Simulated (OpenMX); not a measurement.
The system is CsI.

```xyz
2
Lattice="0.0000 3.9051 3.9051 3.9051 0.0000 3.9051 3.9051 3.9051 0.0000" Properties=species:S:1:pos:R:3 pbc="T T T"
Cs    0.0000    0.0000    0.0000
I     3.9051    3.9051    3.9051
```

The cell comes from a database or a generator and needn't be the stable form of this composition.

| Property | Result |
| --- | --- |
| Program | OpenMX 3.8.5 |
| Task | single point |
| Functional | PBE |
| Potentials or basis | OpenMX 2013 PBE set, Cs12.0-s3p2d2, I7.0-s3p2d2f1, grid cutoff 260 Ry |
| k mesh | 7 × 7 × 7 |
| Occupations | fermi-dirac, width 0.05 eV |
| Spin | no spin polarisation |

On this cell: pressure 0.3 GPa; largest force zero by symmetry; band gap on the k mesh 4.03 eV, direct.

The same run follows on a disturbed copy (atoms moved at random, drawn with an rms of 0.05 Å):

```xyz
2
Lattice="0.0000 3.9051 3.9051 3.9051 0.0000 3.9051 3.9051 3.9051 0.0000" Properties=species:S:1:pos:R:3 pbc="T T T"
Cs   -0.0418   -0.0392    0.0060
I     3.8556    3.9256    3.9246
```

Task: What does the disturbed cell give?

Result: The energy moves by +0.8 meV/atom; pressure 0.3 GPa; largest force 0.057 eV/Å; band gap on the k mesh 4.03 eV, direct.

Forces on the atoms (eV/Å):
```
Cs  -0.007  0.052  0.012
I    0.007 -0.055 -0.013
```

Caveats: spin-orbit coupling is left out, which moves the levels of the heavy elements; an odd mesh through Γ misses points on the zone boundary, where band edges often lie; the basis of atomic orbitals isn't converged, which shifts pressures, moduli and gaps.

Run times: of two timed runs behind this (PBE single point; inputs of 2 atoms), the shorter took 89 s of wall time and the longer 96 s, on one thread of Arm Neoverse V2. Launch command: `openmx CsI.dat -nt 1 > CsI.std`. The hosts were shared with other jobs, which can slow a run.
